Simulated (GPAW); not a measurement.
Crystal: BaTaO3.

```
CELL_PARAMETERS angstrom
4.13085 0.00000 0.00000
0.00000 4.13085 0.00000
0.00000 0.00000 4.13085
ATOMIC_POSITIONS crystal
Ta 0.50000 0.50000 0.50000
Ba 0.00000 0.00000 0.00000
O 0.50000 0.50000 0.00000
O 0.50000 0.00000 0.50000
O 0.00000 0.50000 0.50000
```

The cell comes from a database or a generator and needn't be the stable form of this composition.

| Property | Result |
| --- | --- |
| Program | GPAW 26.7.0 |
| Task | relaxation of cell and atoms |
| Functional | PBEsol |
| Dispersion | D3(BJ) |
| Potentials or basis | PAW data sets generated in the run's folder for this functional |
| Cutoff | 800 eV |
| Basis | pw |
| k mesh | 6 × 6 × 6 |
| Occupations | fermi-dirac, width 0.05 eV |
| Spin | no spin polarisation |

At the start: pressure -10.0 GPa; volume 14.10 Å³/atom.

Question: How do energy, volume and symmetry change on relaxing?

Answer: Over 4 steps the energy falls by 24.6 meV/atom and the volume is 13.34 Å³/atom (-5.4 %); space group Pm-3m (No. 221, to 0.05 Å).

The path:
```tsv
step	energy change (eV)	largest force (eV/Å)	pressure (GPa)	volume (Å³)
1	0.0000	0.0000	-9.99	70.49
2	-0.0306	0.0000	-8.79	69.96
3	-0.1222	0.0000	0.76	66.42
4	-0.1230	0.0000	-0.05	66.68
```

Final structure:
```
CELL_PARAMETERS angstrom
4.05514 0.00000 0.00000
0.00000 4.05514 0.00000
0.00000 0.00000 4.05514
ATOMIC_POSITIONS crystal
Ta 0.50000 0.50000 0.50000
Ba 0.00000 0.00000 0.00000
O 0.50000 0.50000 0.00000
O 0.50000 0.00000 0.50000
O 0.00000 0.50000 0.50000
```

Caveat: the real-space grid changes only in steps as the cell moves; an odd number of electrons without spin polarisation forces a metal; a magnetic or distorted state may lie lower; pairwise dispersion overbinds metals, which lowers pressure and volume.

The PBEsol+D3(BJ) cell relaxation behind this (5 atoms in its input) needed 2.4 min of wall time on one thread of Arm Neoverse V2. The host was shared with other jobs, which can slow a run.
